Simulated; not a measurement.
**TiSi: how settings move the results**

One table from this session's results is given with a row withheld; the runs are named, their logs left out.

Method: DFT PBE, scalar-relativistic, plane waves, PAW for the base; runs at other levels say so in their headings and inputs.

1 further run of the same task is left out (set aside as unsound or not needed).

**The starting structure**

Symmetry: Cmmm, No. 65, orthorhombic system. Conventional cell: a = 3.632 Å, b = 4.235 Å, c = 3.804 Å, α = 90.00°, β = 90.00°, γ = 90.00°. Ti (site symmetry mmm) is surrounded by 8 Si at 2.63 to 2.85 Å and 4 Ti at 2.79 Å. Si (site symmetry mmm) is surrounded by 8 Ti at 2.63 to 2.85 Å.

Coordinates:

```cif
data_structure
_symmetry_space_group_name_H-M 'P 1'
_symmetry_Int_Tables_number 1
_cell_length_a 2.7898
_cell_length_b 2.7898
_cell_length_c 3.8039
_cell_angle_alpha 90.000
_cell_angle_beta 90.000
_cell_angle_gamma 98.764
_cell_volume 29.26
loop_
_atom_site_label
_atom_site_type_symbol
_atom_site_fract_x
_atom_site_fract_y
_atom_site_fract_z
_atom_site_occupancy
Ti1 Ti 0.50000 0.50000 0.00000 1
Si1 Si 0.00000 0.00000 0.50000 1
```

Source of the structure: the Materials Project (structure only). It is taken as it stands there.

**The base input**

input.yaml

```yaml
crystal:
  lattice:
    - [1.816178, -2.117624, 0.0]
    - [1.816178, 2.117624, 0.0]
    - [0.0, 0.0, 3.803934]
  atoms:
    - { symbol: Ti, position: [0.5, 0.5, 0.0] }
    - { symbol: Si, position: [0.0, 0.0, 0.5] }
basis:
  ecutwfc: 420
kpoints:
  mp_grid: { grid: [16, 16, 12] }
hamiltonian:
  xc: pbe
scf:
  occupations: { method: gaussian, width: 0.1 }
output:
  forces: true
  stress: true
  eigenvalues: true
  populations: true
```

Its results, from an earlier run: -1568.2696 eV/atom at zero smearing, pressure 0.03 GPa, largest force 0.000 eV/Å, no gap on the mesh, in 6 SCF cycles and 3.2 s.

The first run:

input.yaml

```yaml
crystal:
  lattice:
    - [1.816178, -2.117624, 0.0]
    - [1.816178, 2.117624, 0.0]
    - [0.0, 0.0, 3.803934]
  atoms:
    - { symbol: Ti, position: [0.5, 0.5, 0.0] }
    - { symbol: Si, position: [0.0, 0.0, 0.5] }
basis:
  ecutwfc: 420
kpoints:
  mp_grid: { grid: [16, 16, 12] }
hamiltonian:
  xc: lda
scf:
  occupations: { method: gaussian, width: 0.1 }
output:
  forces: true
  stress: true
  eigenvalues: true
```

Steps of the session up to this table: Functional: LDA; Functional: PBEsol; Functional: r2SCAN.

One of the session's tables, all rows but one given; the rest of the session is left out.

It belongs to the step «The sweep of the functional side by side». 

```
functional  pressure (GPa)
       PBE             0.0
       LDA            -7.9
    PBEsol               ?
    r2SCAN            -1.9
```

Estimate the missing values for PBEsol.

As computed: pressure (GPa): -4.3. In the column «pressure (GPa)» it lies between LDA (-7.9) and r2SCAN (-1.9).

Wall time of the runs with 2 atoms in the input, where recorded: PBEsol single point, 2.5 s; PBE single point, 3 s; LDA single point, 3.2 s; r2SCAN single point, 6 s; PBE single point with spin-orbit coupling, 16 s. They ran on 2 threads (processor not recorded). The times give a sense of scale, and aren't a controlled comparison. The program was a development build.
